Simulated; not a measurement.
CaF₂ (Fm-3m), random displacements

Method: DFT PBE, scalar-relativistic, plane waves, PAW. Settings: plane waves to 420 eV, k-mesh 4×4×4 (Γ-centred), Gaussian smearing 0.05 eV. No spin polarisation. Energies are free energies at this smearing, counted from the undisturbed cell; pressure is positive in compression.

The starting cell (as given, not relaxed at this level):

```
Ca F
1.0
     5.46250    0.00000    0.00000
     0.00000   -5.46250    0.00000
     0.00000    0.00000   -5.46250
Ca F
4 8
Direct
  0.00000 0.50000 0.50000
  0.50000 0.00000 0.50000
  0.50000 0.50000 0.00000
  0.00000 0.00000 0.00000
  0.25000 0.25000 0.25000
  0.75000 0.75000 0.25000
  0.75000 0.25000 0.75000
  0.25000 0.75000 0.75000
  0.75000 0.75000 0.75000
  0.25000 0.25000 0.75000
  0.25000 0.75000 0.25000
  0.75000 0.25000 0.25000
```

The atoms are displaced (Å, in the unstrained cell):

```
atom ux uy uz
 Ca1   0.024   0.327   0.201
 Ca2   0.149   0.085  -0.170
 Ca3  -0.299   0.040   0.166
 Ca4   0.047   0.043   0.169
  F5   0.132  -0.259   0.017
  F6   0.214  -0.199  -0.131
  F7  -0.041   0.010  -0.339
  F8   0.146  -0.195   0.043
  F9  -0.495  -0.117  -0.085
 F10  -0.083   0.126   0.029
 F11   0.196   0.112  -0.043
 F12   0.009   0.026   0.144
```

Strain (Voigt, engineering shear): (-0.0218, 0.0362, 0.0689, 0.0796, 0.0981, -0.0477).

**Question.** What are the energy change, the stress and the forces?

**Answer.** ΔE = 323.8 meV/atom; stress (xx, yy, zz, yz, xz, xy; compression positive) (10.62, 5.22, 1.75, -5.78, -3.57, 3.21) GPa; gap on the mesh 5.34 eV.
| atom | Fx (eV/Å) | Fy | Fz |
| --- | --- | --- | --- |
| Ca1 | -0.49 | -1.46 | 0.90 |
| Ca2 | -1.81 | -3.04 | 4.85 |
| Ca3 | 1.27 | 0.18 | -1.14 |
| Ca4 | 0.19 | 1.04 | -1.92 |
| F5 | -0.60 | 1.39 | -0.10 |
| F6 | 0.17 | 0.60 | -0.27 |
| F7 | -0.45 | -0.66 | 2.03 |
| F8 | -4.15 | 0.52 | -0.02 |
| F9 | 5.49 | 3.13 | -3.58 |
| F10 | 0.18 | -0.61 | 0.04 |
| F11 | -0.19 | -0.65 | 0.32 |
| F12 | 0.38 | -0.44 | -1.10 |

Cost: 1 run of about 0.67 core-minutes, on Arm Neoverse V1 (shared hosts).